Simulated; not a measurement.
**Competing spin states in Sr$_{3}$Fe$_{2}$Cl$_{2}$O$_{5}$**

```
Sr Fe Cl O
1.0
    -1.97100    1.97100   11.89300
     1.97100   -1.97100   11.89300
     1.97100    1.97100  -11.89300
Sr Fe Cl O
3 2 2 5
Direct
  0.50000 0.50000 0.00000
  0.34300 0.34300 0.00000
  0.65700 0.65700 0.00000
  0.07880 0.07880 0.00000
  0.92120 0.92120 0.00000
  0.20500 0.20500 0.00000
  0.79500 0.79500 0.00000
  0.00000 0.00000 0.00000
  0.59000 0.09000 0.50000
  0.09000 0.59000 0.50000
  0.41000 0.91000 0.50000
  0.91000 0.41000 0.50000
```

Method: r2SCAN with U_eff = 3.1 eV on Fe d (all-electron-ortho-atomic projectors), PAW datasets, plane waves to 500 eV, 8×8×8 Γ-centred mesh, fermi-dirac occupations of width 0.050 eV. The atoms are fixed and numbered as listed; spin is collinear, without spin-orbit coupling.

The cycle has several fixed points for this cell. Moments (μB):

```
state   Fe4    Fe5  other atoms together  size of the net moment a cell
    A  0.00   0.00                  0.00                           0.00
    B  3.89   3.89                  1.23                          10.00
    C  3.85  -3.85                  0.00                           0.00
```

Site moments are taken in small spheres that don't touch (radius about 0.4 of the atom's shortest bond), so those of the magnetic atoms read low, and they needn't add up to the net moment. State A was run without spin polarisation.

What is the order in energy at zero smearing?

State C (antiparallel, compensated) is lowest; B (parallel moments) lies 18.6 meV above it, A (without moments) lies 498 meV above it, all counted an atom of the cell.

Which states have a gap on the mesh, and what pressure does each exert on this cell?

A: no gap, -5.6 GPa; B: gap 0.74 eV, 2.2 GPa; C: gap 0.78 eV, 1.8 GPa (positive in compression). Moments take up room: without them the pressure is lower, so that state wants a smaller cell.

Compare the parallel order B with the antiparallel order C.

Between B and C the moments keep their size (3.89 against 3.85 μB in the mean), so the difference mostly measures the exchange between the flipped sites: the antiparallel order gains 111 meV for each Fe atom. The nearest flipped pair stands 3.75 Å apart. Flipped pairs are linked through O; the widest Fe–O–Fe angle among the nearer links is 180°, at 3.75 Å between the metal atoms. A nearly straight link favours antiparallel spins by superexchange as a rule of thumb, which fits.

What does magnetism gain here?

498 meV an atom of the cell, or 2991 meV for each Fe atom, against state A, which has none. A run without spin would miss this and give wrong energies and forces. That state isn't the paramagnet, which keeps its moments, so this is no ordering energy, and a U raises it further by its penalty on part-filled orbitals.

The cell is that of a Crystallography Open Database entry, unchanged.

Caveats: only orders that fit this cell and collinear spins were tried, so the true order may need a larger cell or canted moments; atoms and cell are not relaxed, and each state would relax in its own way; the U is a value in common use, not computed for this crystal; the k mesh is coarse, so differences of a few meV are uncertain where a state is a metal; one start a pattern, so a lower state of the same pattern may exist.
